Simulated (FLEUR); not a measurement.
The system is NbC (Niobocarbide).

```
CELL_PARAMETERS angstrom
0.00000 2.23455 2.23455
2.23455 0.00000 2.23455
2.23455 2.23455 0.00000
ATOMIC_POSITIONS crystal
Nb 0.00000 0.00000 0.00000
C 0.50000 0.50000 0.50000
```

| Quantity | Value |
| --- | --- |
| Program | FLEUR MaX-R8.1 (later development tree) |
| Task | single point |
| Functional | PBE |
| Potentials or basis | all-electron |
| Basis | FLAPW |
| Kmax | 4.7 1/bohr |
| k mesh | 10 × 10 × 10 |
| Occupations | fermi-dirac, width 0.05 eV |
| Spin | no spin polarisation |
| Gmax | 14.6 1/bohr |
| Muffin-tin radii | Nb 2.3, C 1.49 bohr |
| lmax | Nb 9, C 8 |
| Local orbitals a species | Nb 5, C 3 |
| Max iterations | 60 |
| Mixing factor | 0.05 |
| Mixer | Anderson |
| Mixer history | 15 |
| Density convergence | 1e-05 me/bohr^3 |

On this cell: largest force zero by symmetry; band gap on the k mesh none (metal or under the smearing width).

The same run follows on a disturbed copy (atoms moved at random, drawn with an rms of 0.05 Å):

```
Nb C
1.0
     0.00000    2.23455    2.23455
     2.23455    0.00000    2.23455
     2.23455    2.23455    0.00000
Nb C
1 1
Direct
  0.99574 0.00033 0.00776
  0.50918 0.51646 0.48787
```

Task: What does the disturbed cell give?

Result: The energy (extrapolated to zero smearing) moves by +13.1 meV/atom; largest force 0.772 eV/Å; band gap on the k mesh none (metal or under the smearing width).

Forces on the atoms (eV/Å):
```
Nb  -0.092 -0.158  0.749
C    0.092  0.159 -0.750
```

Timing: of two timed runs behind this (PBE single point; inputs of 2 atoms), the shorter took 47 s of wall time and the longer 20 min, on one thread of Arm Neoverse V1. Launch command: `inpgen -f crystal.txt -profile fastHighL; fleur_MPI`. The hosts were shared with other jobs.
